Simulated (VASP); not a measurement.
HgPt: single point with PBEsol

HgPt:

```xyz
2
Lattice="2.9771 0.0000 0.0000 0.0000 2.9771 0.0000 0.0000 0.0000 3.8718" Properties=species:S:1:pos:R:3 pbc="T T T"
Hg    0.0000    0.0000    0.0000
Pt    1.4886    1.4886    1.9359
```

* Program: VASP 6.6.1
* Task: single point
* Functional: PBEsol
* Potentials or basis: VASP PAW PBE potentials, release 64 (Hg, Pt)
* Cutoff: 520 eV
* k mesh: 14 × 14 × 12
* Occupations: gaussian, width 0.1 eV
* Spin: no spin polarisation
* Dipole correction: no
* Further INCAR settings: ALGO = Fast; EDIFF = 1e-07; NBANDS = 18

```yaml
Pressure: 1.2 GPa
Band_gap_on_the_k_mesh: none (metal or under the smearing width)
```

Stress tensor (GPa, compression positive):
```
1.07 0.00 0.00
0.00 1.07 0.00
0.00 0.00 1.35
```

Levels at points of the mesh, in eV from the Fermi level:
| k point | band 7 | band 8 | band 9 | band 10 | band 11 | band 12 | band 13 | band 14 | band 15 | band 16 |
| --- | --- | --- | --- | --- | --- | --- | --- | --- | --- | --- |
| (0.00, 0.00, 0.00) | -3.87 | -2.98 | -1.14 | -1.14 | -0.85 | 1.44 | 6.46 | 8.46 | 8.46 | 14.66 |
| (0.50, 0.00, 0.00) | -3.96 | -3.78 | -3.47 | -2.32 | -1.66 | 0.84 | 8.58 | 9.66 | 10.03 | 10.61 |
| (0.50, 0.50, 0.00) | -1.52 | -1.52 | -1.42 | -0.10 | -0.10 | 0.02 | 3.99 | 5.25 | 9.27 | 10.08 |
| (0.00, 0.00, 0.50) | -6.21 | -4.33 | -2.35 | -2.15 | -2.15 | -1.00 | 13.55 | 13.55 | 14.17 | 14.19 |
| (0.50, 0.00, 0.50) | -3.48 | -1.87 | -1.52 | -1.20 | -1.14 | -1.03 | 2.58 | 3.08 | 13.48 | 13.78 |
| (0.50, 0.50, 0.50) | -4.37 | -4.37 | -1.64 | 0.02 | 1.69 | 5.11 | 5.91 | 5.91 | 5.98 | 5.98 |

It took 70 s on 1 thread of Intel(R) Xeon(R) 6975P-C (Granite Rapids), with other jobs on the host, peak memory 0.28 GiB.

Caveat: the PAW data sets were made with another functional, which shifts forces and pressure a little. Spin-orbit coupling is left out, which matters for the levels of Hg, Pt.
